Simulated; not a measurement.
## How TiH2 stores the work of compression

Computed with DFT PBE, scalar-relativistic, plane waves, PAW. (420 eV cutoff, 18×18×18 k-mesh, Gaussian smearing of 0.10 eV, no spin polarisation)

The relaxed crystal:

```
Ti H
1.0
    -1.60168    1.60168    2.10195
     1.60168   -1.60168    2.10195
     1.60168    1.60168   -2.10195
Ti H
1 2
Direct
  0.00000 0.00000 0.00000
  0.25000 0.75000 0.50000
  0.75000 0.25000 0.50000
```

Cell and atoms were relaxed at each target pressure within the start's symmetry (I4/mmm), at zero temperature; other phases can be more stable under pressure. H = E + PV with P the target; E is the free energy at the smearing used, whose derivative the pressure is, per atom and counted from zero pressure. The mesh named is that at zero pressure; some other pressures ran on another.

| P (GPa) | V (Å³/atom) | E − E0 (meV) | H − H0 (meV) |
| --- | --- | --- | --- |
| 0 | 7.190 | 0.0 | 0.0 |
| 2 | 7.090 | 0.6 | 89.1 |
| 5 | 6.950 | 3.6 | 220.5 |
| 10 | 6.745 | 13.2 | 434.2 |
| 20 | 6.404 | 44.7 | 844.1 |
| 40 | 5.895 | 138.0 | 1609.8 |

Task: Thermodynamics gives dH/dP = V along a relaxed path. Integrate V over P by the trapezoid rule and compare with the computed enthalpies.

Result: With 1 eV/Å³ = 160.22 GPa, each step adds the mean volume times ΔP / 160.22:
| P (GPa) | ∫V dP (meV) | H − H0 (meV) | difference (meV) |
| --- | --- | --- | --- |
| 2 | 89.1 | 89.1 | 0.0 |
| 5 | 220.6 | 220.5 | 0.0 |
| 10 | 434.3 | 434.2 | 0.1 |
| 20 | 844.6 | 844.1 | 0.5 |
| 40 | 1612.2 | 1609.8 | 2.4 |

V(P) curves upward, so the trapezoid rule runs high; integrating a smooth curve through the same points puts that excess at about 2.4 meV at 40 GPa, against the 2.4 meV found.

Task: At 40 GPa, how much of the enthalpy change is stored energy and how much is the PV term?

Result: E rises by 138 meV/atom and PV is 40 × 5.895 / 160.22 = 1472 meV/atom, so PV makes 91 % of ΔH. So between rival structures at high pressure a small difference in volume can outweigh the difference in energy: 1 % of this volume is worth 14.7 meV/atom at this pressure.

Task: What bulk modulus do the lowest pressures give?

Result: From the pressures that the runs reached, -1.99 GPa (7.296 Å³) and 2.00 GPa (7.090 Å³), B = −ΔP/Δln V = 3.99 / 0.0287 = 139 GPa, a mean over that range.

Timing: 7 of the runs behind this (inputs of 3 atoms) needed 20 to 27 s of wall time each (median 22 s), on one thread (processor not recorded). Among them: PBE cell relaxation, 22 s. The program was a development build.
